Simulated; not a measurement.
The cell comes from COD entry 4312726, which wasn't checked; take it as a given geometry. The listed cell was then made from it by scaling, straining or moving an atom.

An input for TaAl₃: DFT, LDA, all-electron LAPW, scalar-relativistic.

Command: `dft run input.yaml --threads 1 --pin off --max-ram 4096MiB --backend cpu --events-out ev --progress --plain --runs-dir out` The run took 3 min on 1 thread of Arm Neoverse V1, on a shared host, peak memory 1.4 GiB.

```yaml
crystal:
  lattice:
    - [-1.894642764, 1.894642764, 4.2123888714]
    - [1.894642764, -1.894642764, 4.2123888714]
    - [1.894642764, 1.894642764, -4.2123888714]
  atoms:
    - { symbol: Ta, position: [0.5, 0.5, 0.0] }
    - { symbol: Al, position: [0.0, 0.0, 0.0] }
    - { symbol: Al, position: [0.75, 0.25, 0.5] }
    - { symbol: Al, position: [0.25, 0.75, 0.5] }
kpoints:
  mp_grid: { grid: [15, 15, 15] }
  band_path:
    path:
      - [0.0, 0.0, 0.0]
      - [0.0, 0.0, 0.5]
      - [0.25, 0.25, 0.25]
      - [0.0, 0.5, 0.0]
      - [0.0, 0.0, 0.0]
      - [0.5, 0.5, -0.5]
      - [0.3005752183, 0.6994247817, -0.3005752183]
      - [-0.3005752183, 0.3005752183, 0.3005752183]
      - [0.0, 0.0, 0.0]
    npoints: 5
scf:
  occupations: { method: fermi_dirac, width: 0.05 }
hamiltonian:
  xc: lda
  pseudopotentials: { kind: all_electron, lapw: { basis_error: 0.001 } }
output:
  forces: true
  stress: true
  eigenvalues: true
```

The results part of the log:

```
SCF 1 converged in 9 iterations: F = -444069.881123 eV  dr2 = 6.90e-8
NSCF: frozen V_eff on 41 k-points
SCF converged after 9 iterations
Free energy (F): -444069.881123 eV
Harris-Foulkes:  -444069.881123 eV  (|F-HF|=3.66e-8)
Internal energy: -444069.875624 eV  (E = F + TS)
E sigma→0 (E₀):  -444069.878374 eV
Entropy (-TS):   -0.005499 eV (-1.375 meV/atom)
Fermi energy:    15.459601 eV
--- Per-component energies (eV) ---
  E_band       = -3516.489074
  E_kinetic    = 493300.894655
  E_xc         = -9821.134324
  E_electrostatic = -927549.635955  (all electrons and nuclei)
  E_smearing   = -0.005499  (= −TS)
  E_closure    = 0.000000  (closes the sum)
  E_atoms      = -444045.204840  (free atoms, spherical and without spin; not in F)
  Σ components = -444069.881123   (vs F -444069.881123, Δ=0.00e0)
  Basis errors (estimates in eV, not in F): energy 3.4e-4 per atom: plane waves 3.0e-4 (1.6e-4 summed), levels above the bands 1.6e-53, relativity 4.1e-9, radial functions 4.1e-5, core shells 3.6e-7; eigenvalues (radial functions only) 1.2e-6; not estimated: angular momenta, meshes, grids; target (lapw.basis_error) 1.0e-3; muffin-tin radii Al 1.183 Å, Ta 1.496 Å
--- Forces (eV/Å), atoms counted from 1 ---
  atom   1  Ta    -0.00000000     0.00000000    -0.00000000
  atom   2  Al    -0.00000000    -0.00000000     0.00000000
  atom   3  Al     0.00000000    -0.00000000     0.00000000
  atom   4  Al     0.00000000    -0.00000000     0.00000000
  max |Σ_I F_I| component: 1.30e-17 eV/Å
--- Stress (GPa, compression-positive) ---
        0.609791       0.000000      -0.000000
        0.000000       0.609791      -0.000000
       -0.000000      -0.000000       0.650861
  P = ⅓ Tr σ = 0.6235 GPa (6.235 kbar)
--- Band table (eV; the first three rows and the last of 288) ---
  k-point 0: bands = ["-200.6730", "-200.6323", "-200.6221", "-200.6124", "-200.6124", "-86.7427", "-86.5987", "-86.5935", "-52.0351", "-48.9897", "-48.9181", "-48.9181", "-48.8131", "-48.8131", "-48.7888", "-48.7888", "-48.7783", "-48.7740", "-18.6721", "-18.6721", "-18.5000", "-3.9649", "-3.9649", "-3.9293", "-3.9033", "-3.9012", "-3.9012", "-3.8946", "4.3353", "11.3500", "12.4496", "12.4755", "13.1616", "13.1616", "15.6167", "16.8776", "16.8776", "17.3317", "17.5303", "20.0311", "20.5864", "20.5864"]
  k-point 1: bands = ["-200.6730", "-200.6323", "-200.6221", "-200.6124", "-200.6124", "-86.7427", "-86.5986", "-86.5936", "-52.0350", "-48.9897", "-48.9181", "-48.9180", "-48.8132", "-48.8120", "-48.7899", "-48.7887", "-48.7782", "-48.7741", "-18.6748", "-18.6743", "-18.4996", "-3.9649", "-3.9649", "-3.9292", "-3.9032", "-3.9013", "-3.9013", "-3.8947", "4.4403", "11.4464", "12.1794", "12.4508", "12.8804", "13.4558", "15.0394", "17.0028", "17.0548", "17.4209", "17.7319", "20.1883", "20.6105", "20.8582"]
  k-point 2: bands = ["-200.6730", "-200.6323", "-200.6221", "-200.6124", "-200.6124", "-86.7427", "-86.5983", "-86.5940", "-52.0349", "-48.9897", "-48.9182", "-48.9179", "-48.8135", "-48.8088", "-48.7932", "-48.7885", "-48.7780", "-48.7744", "-18.6820", "-18.6804", "-18.4986", "-3.9651", "-3.9650", "-3.9287", "-3.9029", "-3.9016", "-3.9014", "-3.8949", "4.7514", "11.7244", "11.7949", "12.2620", "12.3959", "13.8545", "13.9727", "17.2093", "17.2644", "17.3218", "18.6594", "20.1648", "20.7273", "21.3129"]
  k-point 287: bands = ["-200.6730", "-200.6323", "-200.6221", "-200.6124", "-200.6124", "-86.7427", "-86.5987", "-86.5936", "-52.0353", "-48.9893", "-48.9182", "-48.9182", "-48.8127", "-48.8126", "-48.7891", "-48.7891", "-48.7784", "-48.7740", "-18.6751", "-18.6724", "-18.5066", "-3.9651", "-3.9648", "-3.9289", "-3.9029", "-3.9016", "-3.9015", "-3.8949", "6.5454", "6.7019", "11.8025", "13.5441", "14.0651", "14.7519", "15.3208", "15.4120", "15.8930", "18.5746", "20.8129", "20.9265", "21.2750", "21.3863"]
```
